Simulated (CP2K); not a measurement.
# AsRu (Pnma) in CP2K: a series of runs

Aim: see how the results for AsRu move with the level of theory and the settings. Levels: PBEsol, LDA. Tasks: band structure.

All numbers are computed with CP2K 2026.2; they aren't measurements. Logs are shortened: lines on timing, memory, paths and dates and some standing lists are left out, and cuts for length are marked.

## 1. The crystal as given

The structure is orthorhombic, space group Pnma (No. 62). Conventional cell: a = 5.732 Å, b = 3.343 Å, c = 6.369 Å, α = 90.00°, β = 90.00°, γ = 90.00°. Around Ru (site symmetry m) lie 6 As at 2.44 to 2.60 Å. Around As (site symmetry m) lie 6 Ru at 2.44 to 2.60 Å.

The cell is a database's computed one.

## 2. Band structure, PBEsol

asru_bands.inp

```
&GLOBAL
  PROJECT asru_bands
  RUN_TYPE ENERGY_FORCE
  PRINT_LEVEL LOW
&END GLOBAL
&FORCE_EVAL
  METHOD QS
  STRESS_TENSOR ANALYTICAL
  &DFT
    BASIS_SET_FILE_NAME BASIS_MOLOPT_UZH
    POTENTIAL_FILE_NAME POTENTIAL_UZH
    &MGRID
      CUTOFF 450
      REL_CUTOFF 60
      NGRIDS 4
    &END MGRID
    &QS
      METHOD GPW
      EPS_DEFAULT 1.0E-10
    &END QS
    &KPOINTS
      SCHEME MONKHORST-PACK 5 8 4
      GAMMA_CENTERED T
      SYMMETRY T
      SYMMETRY_BACKEND SPGLIB
    &END KPOINTS
    &SCF
      SCF_GUESS ATOMIC
      EPS_SCF 1.0E-6
      MAX_SCF 100
      ADDED_MOS 34
      CHOLESKY OFF
      EPS_EIGVAL 1.0E-7
      &DIAGONALIZATION ON
        ALGORITHM STANDARD
      &END DIAGONALIZATION
      &MIXING ON
        METHOD BROYDEN_MIXING
        ALPHA 0.4
        BETA 1.5
        NBUFFER 8
      &END MIXING
      &SMEAR ON
        METHOD FERMI_DIRAC
        ELECTRONIC_TEMPERATURE [K] 580.226
      &END SMEAR
    &END SCF
    &XC
      &XC_FUNCTIONAL
        &GGA_X_PBE_SOL
        &END GGA_X_PBE_SOL
        &GGA_C_PBE_SOL
        &END GGA_C_PBE_SOL
      &END XC_FUNCTIONAL
    &END XC
    &PRINT
      &KPOINTS ON
      &END KPOINTS
      &MULLIKEN ON
      &END MULLIKEN
      &MO ON
        ENERGIES T
        OCCUPATION_NUMBERS T
        &EACH
          QS_SCF 0
        &END EACH
        ADD_LAST NUMERIC
      &END MO
      &LOWDIN ON
      &END LOWDIN
      &HIRSHFELD ON
        SHAPE_FUNCTION DENSITY
      &END HIRSHFELD
      &BAND_STRUCTURE
        FILE_NAME bands.bs
        ADDED_MOS 2
        &KPOINT_SET
          UNITS B_VECTOR
          NPOINTS 6
          SPECIAL_POINT GAMMA 0.00000000 0.00000000 0.00000000
          SPECIAL_POINT X 0.00000000 -0.50000000 0.00000000
          SPECIAL_POINT S -0.50000000 -0.50000000 0.00000000
          SPECIAL_POINT Y -0.50000000 0.00000000 0.00000000
          SPECIAL_POINT GAMMA 0.00000000 0.00000000 0.00000000
          SPECIAL_POINT Z 0.00000000 0.00000000 -0.50000000
          SPECIAL_POINT U 0.00000000 -0.50000000 -0.50000000
          SPECIAL_POINT R -0.50000000 -0.50000000 -0.50000000
          SPECIAL_POINT T -0.50000000 0.00000000 -0.50000000
          SPECIAL_POINT Z 0.00000000 0.00000000 -0.50000000
        &END KPOINT_SET
        &KPOINT_SET
          UNITS B_VECTOR
          NPOINTS 6
          SPECIAL_POINT Y -0.50000000 0.00000000 0.00000000
          SPECIAL_POINT T -0.50000000 0.00000000 -0.50000000
        &END KPOINT_SET
        &KPOINT_SET
          UNITS B_VECTOR
          NPOINTS 6
          SPECIAL_POINT U 0.00000000 -0.50000000 -0.50000000
          SPECIAL_POINT X 0.00000000 -0.50000000 0.00000000
        &END KPOINT_SET
        &KPOINT_SET
          UNITS B_VECTOR
          NPOINTS 6
          SPECIAL_POINT S -0.50000000 -0.50000000 0.00000000
          SPECIAL_POINT R -0.50000000 -0.50000000 -0.50000000
        &END KPOINT_SET
      &END BAND_STRUCTURE
    &END PRINT
  &END DFT
  &SUBSYS
    &CELL
      A 5.7315034000 0.0000000000 0.0000000000
      B 0.0000000000 3.3427781800 0.0000000000
      C 0.0000000000 0.0000000000 6.3686909200
      PERIODIC XYZ
    &END CELL
    &COORD
      SCALED
      Ru  0.0054291100 0.7500000000 0.2044635600
      Ru  0.9945708900 0.2500000000 0.7955364400
      Ru  0.5054291100 0.7500000000 0.2955364400
      Ru  0.4945708900 0.2500000000 0.7044635600
      As  0.8037798500 0.7500000000 0.5699048100
      As  0.1962201500 0.2500000000 0.4300951900
      As  0.3037798500 0.7500000000 0.9300951900
      As  0.6962201500 0.2500000000 0.0699048100
    &END COORD
    &KIND Ru
      BASIS_SET TZVP-MOLOPT-PBE-GTH-q16
      POTENTIAL GTH-PBE-q16
    &END KIND
    &KIND As
      BASIS_SET TZVP-MOLOPT-PBE-GTH-q5
      POTENTIAL GTH-PBE-q5
    &END KIND
    &PRINT
      &ATOMIC_COORDINATES ON
      &END ATOMIC_COORDINATES
      &CELL ON
      &END CELL
      &SYMMETRY ON
      &END SYMMETRY
    &END PRINT
  &END SUBSYS
  &PRINT
    &FORCES ON
    &END FORCES
    &STRESS_TENSOR ON
    &END STRESS_TENSOR
  &END PRINT
&END FORCE_EVAL
```

Potentials or basis: POTENTIAL_UZH Ru GTH-PBE-q16, As GTH-PBE-q5; TZVP-MOLOPT-PBE-GTH basis.

Run with:

```console
$ OMP_NUM_THREADS=1 mpirun -n 3 cp2k.psmp -i asru_bands.inp -o asru_bands.out
```

asru_bands.out:

```text

 CP2K| version string:                                       CP2K version 2026.2
 CP2K| Input file name                                            asru_bands.inp

 GLOBAL| Force Environment number                                              1
 GLOBAL| Basis set file name                                    BASIS_MOLOPT_UZH
 GLOBAL| Potential file name                                       POTENTIAL_UZH
 GLOBAL| MM Potential file name                                     MM_POTENTIAL
 GLOBAL| Coordinate file name                                      __STD_INPUT__
 GLOBAL| Method name                                                        CP2K
 GLOBAL| Project name                                                 asru_bands
 GLOBAL| Run type                                                   ENERGY_FORCE
 GLOBAL| FFT library                                                       FFTW3
 GLOBAL| Diagonalization library                                       ScaLAPACK
 GLOBAL| Cholesky decomposition library                                ScaLAPACK
 GLOBAL| DGEMM library                                                      BLAS
 GLOBAL| Direct generalized diagonalization requested                          F
 GLOBAL| Matrix multiplication library                                 ScaLAPACK
 GLOBAL| Global print level                                                  LOW
 GLOBAL| Total number of message passing processes                             3
 GLOBAL| Number of threads for this process                                    1
 GLOBAL| CPU model name                                                  UNKNOWN

 CELL| Volume [angstrom^3]:                                           122.018670
 CELL| Vector a [angstrom]:       5.732     0.000     0.000   |a| =     5.731503
 CELL| Vector b [angstrom]:       0.000     3.343     0.000   |b| =     3.342778
 CELL| Vector c [angstrom]:       0.000     0.000     6.369   |c| =     6.368691
 CELL| Angle (b,c), alpha [degree]:                                    90.000000
 CELL| Angle (a,c), beta  [degree]:                                    90.000000
 CELL| Angle (a,b), gamma [degree]:                                    90.000000
 CELL| Numerically orthorhombic:                                             YES
 CELL| Periodicity                                                           XYZ

 CELL_REF| Volume [angstrom^3]:                                       122.018670
 CELL_REF| Vector a [angstrom     5.732     0.000     0.000   |a| =     5.731503
 CELL_REF| Vector b [angstrom     0.000     3.343     0.000   |b| =     3.342778
 CELL_REF| Vector c [angstrom     0.000     0.000     6.369   |c| =     6.368691
 CELL_REF| Angle (b,c), alpha [degree]:                                90.000000
 CELL_REF| Angle (a,c), beta  [degree]:                                90.000000
 CELL_REF| Angle (a,b), gamma [degree]:                                90.000000
 CELL_REF| Numerically orthorhombic:                                         YES
 CELL_REF| Periodicity                                                       XYZ

[... 8 lines left out ...]
 TOTAL NUMBERS AND MAXIMUM NUMBERS

  Total number of            - Atomic kinds:                                   2
                             - Atoms:                                          8
                             - Shell sets:                                     8
                             - Shells:                                        72
                             - Primitive Cartesian functions:                 44
                             - Cartesian basis functions:                    236
                             - Spherical basis functions:                    208

  Maximum angular momentum of- Orbital basis functions:                        3
                             - Local part of the GTH pseudopotential:          2
                             - Non-local part of the GTH pseudopotential:      4

 MODULE QUICKSTEP: ATOMIC COORDINATES IN ANGSTROM

[... 31 lines left out ...]
 !-----------------------------------------------------------------------------!

 LOWDIN POPULATION ANALYSIS

 #  Atom  Element  Kind  Atomic population                           Net charge
       1     Ru       1         17.418913                             -1.418913
       2     Ru       1         17.418912                             -1.418912
       3     Ru       1         17.445173                             -1.445173
       4     Ru       1         17.445172                             -1.445172
       5     As       2          3.568257                              1.431743
       6     As       2          3.568257                              1.431743
       7     As       2          3.567658                              1.432342
       8     As       2          3.567658                              1.432342
 # Total charge                             84.000000                  0.000000

 KPOINTS| Band Structure Calculation
 KPOINTS| Number of k-point sets                                               4
 KPOINTS| Number of added MOs/bands                                            2
 KPOINTS| Number of k-points in set    1                                      55
 KPOINTS| In units of b-vector [2pi/Bohr]
 KPOINTS| Special point     1       GAMMA     0.000000     0.000000     0.000000
 KPOINTS| Special point     2           X     0.000000    -0.500000     0.000000
 KPOINTS| Special point     3           S    -0.500000    -0.500000     0.000000
 KPOINTS| Special point     4           Y    -0.500000     0.000000     0.000000
 KPOINTS| Special point     5       GAMMA     0.000000     0.000000     0.000000
 KPOINTS| Special point     6           Z     0.000000     0.000000    -0.500000
 KPOINTS| Special point     7           U     0.000000    -0.500000    -0.500000
 KPOINTS| Special point     8           R    -0.500000    -0.500000    -0.500000
 KPOINTS| Special point     9           T    -0.500000     0.000000    -0.500000
 KPOINTS| Special point    10           Z     0.000000     0.000000    -0.500000
 KPOINTS| Number of k-points in set    2                                       7
 KPOINTS| In units of b-vector [2pi/Bohr]
 KPOINTS| Special point     1           Y    -0.500000     0.000000     0.000000
 KPOINTS| Special point     2           T    -0.500000     0.000000    -0.500000
 KPOINTS| Number of k-points in set    3                                       7
 KPOINTS| In units of b-vector [2pi/Bohr]
 KPOINTS| Special point     1           U     0.000000    -0.500000    -0.500000
 KPOINTS| Special point     2           X     0.000000    -0.500000     0.000000
 KPOINTS| Number of k-points in set    4                                       7
 KPOINTS| In units of b-vector [2pi/Bohr]
 KPOINTS| Special point     1           S    -0.500000    -0.500000     0.000000
 KPOINTS| Special point     2           R    -0.500000    -0.500000    -0.500000

 ENERGY| Total FORCE_EVAL ( QS ) energy [hartree]           -401.660886446727545

 FORCES| Atomic forces [hartree/bohr]
 FORCES|   Atom     x               y               z               |f|
 FORCES|      1 -3.01508844E-03  7.75976851E-06 -4.08666502E-03   5.07854797E-03
 FORCES|      2  3.01509117E-03 -7.75972769E-06  4.08666876E-03   5.07855260E-03
 FORCES|      3 -3.00010711E-03  1.53847781E-05  4.09724257E-03   5.07821583E-03
 FORCES|      4  3.00011052E-03 -1.53840351E-05 -4.09724549E-03   5.07822020E-03
 FORCES|      5 -1.87353305E-04  9.25615316E-08 -8.10337188E-04   8.31713669E-04
 FORCES|      6  1.87350137E-04 -9.31457291E-08  8.10327068E-04   8.31703096E-04
 FORCES|      7 -1.87579017E-04  8.94359607E-07  8.09880546E-04   8.31320147E-04
 FORCES|      8  1.87576042E-04 -8.94558652E-07 -8.09871244E-04   8.31310414E-04
 FORCES| Sum     1.58693544E-12  5.60735200E-13  1.50677734E-12
 FORCES| Total atomic force                                       2.25901882E-12

 STRESS| Analytical stress tensor [bar]
 STRESS|                        x                   y                   z
 STRESS|      x        1.80356508300E+03  -6.77534271829E-02  -2.05437558021E-02
 STRESS|      y       -6.77534271829E-02   3.61752701548E+03  -3.27039301002E-01
 STRESS|      z       -2.05437558021E-02  -3.27039301002E-01   1.68240377820E+04
 STRESS| 1/3 Trace                                             7.41504329349E+03
 STRESS| Determinant                                           1.09767515845E+11

 STRESS| Eigenvectors and eigenvalues of the analytical stress tensor [bar]
 STRESS|                        1                   2                   3
 STRESS| Eigenvalues   1.80356508044E+03   3.61752700992E+03   1.68240377901E+04
 STRESS|      x           0.999999999302     -0.000037351355     -0.000001367605
 STRESS|      y           0.000037351321      0.999999998996     -0.000024763483
 STRESS|      z           0.000001368530      0.000024763432      0.999999999692
```

It took 62 s on 3 MPI ranks of Arm Neoverse V1, shared host.

What came out:

```
Free energy            : -10929.7486 eV
Pressure               : 0.7 GPa
Largest force          : 0.261 eV/Å
Band gap on the k mesh : none (metal or under the smearing width)
Mulliken charges       : Ru -0.75; As +0.75 e
Hirshfeld charges      : Ru +0.02; As -0.02 e
```

Forces on the atoms (eV/Å):
```
Ru  -0.155  0.000 -0.210
Ru   0.155  0.000  0.210
Ru  -0.154  0.001  0.211
Ru   0.154 -0.001 -0.211
As  -0.010  0.000 -0.042
As   0.010  0.000  0.042
As  -0.010  0.000  0.042
As   0.010  0.000 -0.042
```

Levels at the corners of the path, in eV from the Fermi level:
| point | band 38 | band 39 | band 40 | band 41 | band 42 | band 43 | band 44 | band 45 | band 46 | band 47 |
| --- | --- | --- | --- | --- | --- | --- | --- | --- | --- | --- |
| Γ | -1.15 | -0.90 | -0.84 | -0.69 | -0.39 | -0.30 | 0.78 | 1.20 | 2.18 | 2.42 |
| X | -1.21 | -0.85 | -0.85 | -0.11 | -0.11 | 0.17 | 0.17 | 1.42 | 1.42 | 2.21 |
| S | -0.45 | -0.45 | -0.45 | 0.01 | 0.01 | 0.01 | 0.01 | 1.50 | 1.50 | 1.50 |
| Y | -1.53 | -0.78 | -0.78 | -0.64 | -0.64 | 0.39 | 0.39 | 2.31 | 2.31 | 2.48 |
| Γ | -1.15 | -0.90 | -0.84 | -0.69 | -0.39 | -0.30 | 0.78 | 1.20 | 2.18 | 2.42 |
| Z | -1.50 | -1.17 | -1.17 | -0.59 | -0.59 | 1.40 | 1.40 | 1.78 | 1.78 | 1.84 |
| U | -1.27 | -0.90 | -0.90 | -0.02 | -0.02 | 0.00 | 0.00 | 1.27 | 1.27 | 2.07 |
| R | -0.88 | -0.88 | -0.88 | -0.01 | -0.01 | -0.01 | -0.01 | 2.43 | 2.43 | 2.43 |
| T | -1.58 | -1.10 | -1.10 | -0.40 | -0.40 | 1.31 | 1.31 | 1.36 | 1.36 | 3.33 |
| Z | -1.50 | -1.17 | -1.17 | -0.59 | -0.59 | 1.40 | 1.40 | 1.78 | 1.78 | 1.84 |
| Y | -1.53 | -0.78 | -0.78 | -0.64 | -0.64 | 0.39 | 0.39 | 2.31 | 2.31 | 2.48 |
| T | -1.58 | -1.10 | -1.10 | -0.40 | -0.40 | 1.31 | 1.31 | 1.36 | 1.36 | 3.33 |
| U | -1.27 | -0.90 | -0.90 | -0.02 | -0.02 | 0.00 | 0.00 | 1.27 | 1.27 | 2.07 |
| X | -1.21 | -0.85 | -0.85 | -0.11 | -0.11 | 0.17 | 0.17 | 1.42 | 1.42 | 2.21 |
| S | -0.45 | -0.45 | -0.45 | 0.01 | 0.01 | 0.01 | 0.01 | 1.50 | 1.50 | 1.50 |
| R | -0.88 | -0.88 | -0.88 | -0.01 | -0.01 | -0.01 | -0.01 | 2.43 | 2.43 | 2.43 |

Caveat: Mulliken charges move with the basis; the potentials were made for another functional, which shifts forces and pressure; the basis of atomic orbitals isn't converged, which shifts pressures, moduli and gaps.

## 3. Band structure, LDA

asru_bands.inp, as its differences from that of step 2:

```diff
@@ -10,3 +10,3 @@
     BASIS_SET_FILE_NAME BASIS_MOLOPT_UZH
-    POTENTIAL_FILE_NAME POTENTIAL_UZH
+    POTENTIAL_FILE_NAME GTH_POTENTIALS
     &MGRID
@@ -14,3 +14,3 @@
       REL_CUTOFF 60
-      NGRIDS 4
+      NGRIDS 5
     &END MGRID
@@ -18,3 +18,3 @@
       METHOD GPW
-      EPS_DEFAULT 1.0E-10
+      EPS_DEFAULT 1.0E-9
     &END QS
@@ -44,3 +44,3 @@
         METHOD FERMI_DIRAC
-        ELECTRONIC_TEMPERATURE [K] 580.226
+        ELECTRONIC_TEMPERATURE [K] 1160.452
       &END SMEAR
@@ -49,6 +49,6 @@
       &XC_FUNCTIONAL
-        &GGA_X_PBE_SOL
-        &END GGA_X_PBE_SOL
-        &GGA_C_PBE_SOL
-        &END GGA_C_PBE_SOL
+        &LDA_X
+        &END LDA_X
+        &LDA_C_PW
+        &END LDA_C_PW
       &END XC_FUNCTIONAL
@@ -68,7 +68,2 @@
       &END MO
-      &LOWDIN ON
-      &END LOWDIN
-      &HIRSHFELD ON
-        SHAPE_FUNCTION DENSITY
-      &END HIRSHFELD
       &BAND_STRUCTURE
@@ -78,3 +73,3 @@
           UNITS B_VECTOR
-          NPOINTS 6
+          NPOINTS 8
           SPECIAL_POINT GAMMA 0.00000000 0.00000000 0.00000000
@@ -92,3 +87,3 @@
           UNITS B_VECTOR
-          NPOINTS 6
+          NPOINTS 8
           SPECIAL_POINT Y -0.50000000 0.00000000 0.00000000
@@ -98,3 +93,3 @@
           UNITS B_VECTOR
-          NPOINTS 6
+          NPOINTS 8
           SPECIAL_POINT U 0.00000000 -0.50000000 -0.50000000
@@ -104,3 +99,3 @@
           UNITS B_VECTOR
-          NPOINTS 6
+          NPOINTS 8
           SPECIAL_POINT S -0.50000000 -0.50000000 0.00000000
@@ -131,3 +126,3 @@
       BASIS_SET TZVP-MOLOPT-PBE-GTH-q16
-      POTENTIAL GTH-PBE-q16
+      POTENTIAL GTH-PADE-q16
     &END KIND
@@ -135,3 +130,3 @@
       BASIS_SET TZVP-MOLOPT-PBE-GTH-q5
-      POTENTIAL GTH-PBE-q5
+      POTENTIAL GTH-PADE-q5
     &END KIND
@@ -142,4 +137,2 @@
       &END CELL
-      &SYMMETRY ON
-      &END SYMMETRY
     &END PRINT
```

Potentials or basis: GTH_POTENTIALS Ru GTH-PADE-q16, As GTH-PADE-q5; TZVP-MOLOPT-PBE-GTH basis.

Run with:

```console
$ OMP_NUM_THREADS=1 mpirun -n 3 cp2k.psmp -i asru_bands.inp -o asru_bands.out
```

It took 52 s on 3 MPI ranks of Arm Neoverse V1, shared host.

Results (log left out):

- Free energy: -11012.0923 eV
- Pressure: -6.5 GPa
- Largest force: 0.224 eV/Å
- Band gap on the k mesh: none (metal or under the smearing width)
- Mulliken charges: Ru -1.03; As +1.03 e

Forces on the atoms (eV/Å):
```
Ru  -0.100  0.000 -0.200
Ru   0.100  0.000  0.200
Ru  -0.100  0.000  0.200
Ru   0.100  0.000 -0.200
As  -0.077  0.000  0.012
As   0.077  0.000 -0.012
As  -0.077  0.000 -0.012
As   0.077  0.000  0.012
```

Stress tensor (GPa, compression positive):
```
-7.24  0.00  0.00
 0.00 -5.94  0.00
 0.00  0.00 -6.32
```

Levels at the corners of the path, in eV from the Fermi level:
```csv
point,band 38,band 39,band 40,band 41,band 42,band 43,band 44,band 45,band 46,band 47
Γ,-1.15,-0.90,-0.83,-0.75,-0.38,-0.31,0.76,1.12,2.17,2.35
X,-1.19,-0.85,-0.85,-0.12,-0.12,0.17,0.17,1.40,1.40,2.19
S,-0.46,-0.46,-0.46,0.00,0.00,0.00,0.00,1.46,1.46,1.46
Y,-1.50,-0.78,-0.78,-0.63,-0.63,0.34,0.34,2.26,2.26,2.44
Γ,-1.15,-0.90,-0.83,-0.75,-0.38,-0.31,0.76,1.12,2.17,2.35
Z,-1.51,-1.17,-1.17,-0.58,-0.58,1.37,1.37,1.73,1.73,1.78
U,-1.26,-0.90,-0.90,-0.04,-0.04,0.00,0.00,1.25,1.25,2.02
R,-0.87,-0.87,-0.87,-0.02,-0.02,-0.02,-0.02,2.40,2.40,2.40
T,-1.56,-1.08,-1.08,-0.42,-0.42,1.27,1.27,1.28,1.28,3.24
Z,-1.51,-1.17,-1.17,-0.58,-0.58,1.37,1.37,1.73,1.73,1.78
Y,-1.50,-0.78,-0.78,-0.63,-0.63,0.34,0.34,2.26,2.26,2.44
T,-1.56,-1.08,-1.08,-0.42,-0.42,1.27,1.27,1.28,1.28,3.24
U,-1.26,-0.90,-0.90,-0.04,-0.04,0.00,0.00,1.25,1.25,2.02
X,-1.19,-0.85,-0.85,-0.12,-0.12,0.17,0.17,1.40,1.40,2.19
S,-0.46,-0.46,-0.46,0.00,0.00,0.00,0.00,1.46,1.46,1.46
R,-0.87,-0.87,-0.87,-0.02,-0.02,-0.02,-0.02,2.40,2.40,2.40
```

Caveat: Mulliken charges move with the basis; the basis of atomic orbitals isn't converged, which shifts pressures, moduli and gaps.
